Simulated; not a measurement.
Here is a calculation.

input.yaml

```yaml
crystal:
  lattice:
    - [1.61412879, -2.3070255, 0.0]
    - [1.61412879, 2.3070255, 0.0]
    - [0.0, 0.0, 4.52139841]
  atoms:
    - { symbol: W, position: [0.5, 0.5, 0.5] }
    - { symbol: Ta, position: [0.0, 0.0, 0.0] }
kpoints:
  mp_grid: { grid: [10, 10, 6] }
  band_path:
    path:
      - [0.0, 0.0, 0.0]
      - [0.3723803206, 0.3723803206, 0.0]
      - [0.0, 0.5, 0.0]
      - [0.0, 0.5, 0.5]
      - [0.3723803206, 0.3723803206, 0.5]
      - [0.0, 0.0, 0.5]
      - [0.0, 0.0, 0.0]
      - [-0.5, 0.5, 0.0]
    npoints: 8
scf:
  occupations: { method: fermi_dirac, width: 0.05 }
hamiltonian:
  xc: pbesol
  pseudopotentials: { kind: all_electron, datasets: crystal }
output:
  forces: true
  stress: true
  eigenvalues: true
  elf: true
  volumetric_format: npy
```

Potentials or basis: all-electron PAW datasets made for the crystal.

Run with:

```sh
$ dft run input.yaml --threads 1 --pin off --max-ram 3072MiB --backend cpu --events-out ev --progress --plain --runs-dir out
```

Q: What does it give for the pressure?

A: -5.0 GPa.

Q: Estimate the band gap along the path.

A: None (metal or under the smearing width).

Stress tensor (GPa, compression positive):
```
-4.65  0.00  0.00
 0.00 -5.59  0.00
 0.00  0.00 -4.81
```

Caveat: spin-orbit coupling is left out, which moves the levels of the heavy elements.

Cost: the PBEsol band structure behind this (2 atoms in its input) took 2.5 min of wall time on one thread of Intel Xeon at 2.5 GHz (Skylake/Cascade Lake), with a peak memory of 1 GiB. The host was shared with other jobs. The program was a development build.
